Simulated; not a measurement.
# CuCl under changes of volume

One of the cells (21.250 Å³/atom); the others are scaled copies at fixed shape and fractional positions:

```
Cu Cl
1.0
     3.91000    0.00000    0.00000
    -1.95500    3.38616    0.00000
     0.00000    0.00000    6.42000
Cu Cl
2 2
Direct
  0.66667 0.33333 0.50000
  0.33333 0.66667 0.00000
  0.66667 0.33333 0.88500
  0.33333 0.66667 0.38500
```

```yaml
Program: an electronic-structure code
Functional: LDA
Potentials_or_basis: built-in PAW
Cutoff: "420 eV (not typed: the program's choice for these potentials)"
k_mesh: 8 × 8 × 4
Occupations: fermi-dirac, width 0.05 eV
Spin: no spin polarisation
```

| volume (Å³/atom) | energy over the lowest point (meV/atom) | pressure (GPa) | gap on the mesh (eV) | largest force (eV/Å) |
| --- | --- | --- | --- | --- |
| 19.975 | 0.00 | -6.5 | 0.40 | 0.063 |
| 20.400 | 18.32 | -7.3 | 0.36 | 0.043 |
| 20.825 | 38.48 | -7.9 | 0.33 | 0.025 |
| 21.250 | ? | ? | ? | ? |
| 21.675 | 83.28 | -8.9 | 0.27 | 0.006 |
| 22.100 | 107.49 | -9.3 | 0.25 | 0.019 |
| 22.525 | 132.65 | -9.6 | 0.22 | 0.031 |

What does the run at 21.250 Å³/atom give?

Energy over the lowest point 60.21 meV/atom; pressure -8.5 GPa; gap on the mesh 0.30 eV; largest force 0.009 eV/Å.

Worked out: A Birch-Murnaghan fit of order 3 (a polynomial in V^(-2/3)) to the other rows has no minimum within the range. It gives 60.21 meV/atom at 21.250 Å³/atom, against the run's 60.21, and -dE/dV = -8.5 GPa, against -8.5. A straight line through the other rows of the gap, of slope -1.46 eV per unit of ln V (its deformation potential), gives 0.30 eV, against the run's 0.30.

Energies are extrapolated to zero smearing.

Caveats: the PAW data sets come from PBE, with cores solved anew for the run's functional, which leaves a small shift of forces and pressure.

Timing: 7 timed runs behind this (LDA single point; inputs of 4 atoms) needed 3.9 to 6 s of wall time each (median 4.1 s), on one thread of Intel Xeon at 2.3 GHz. Launch command: `dft run input.yaml --threads 1 --pin off --max-ram 3584MiB --backend cpu --events-out ev --progress --plain --runs-dir out`. The hosts were shared, so the times are rough. The program was a development build.
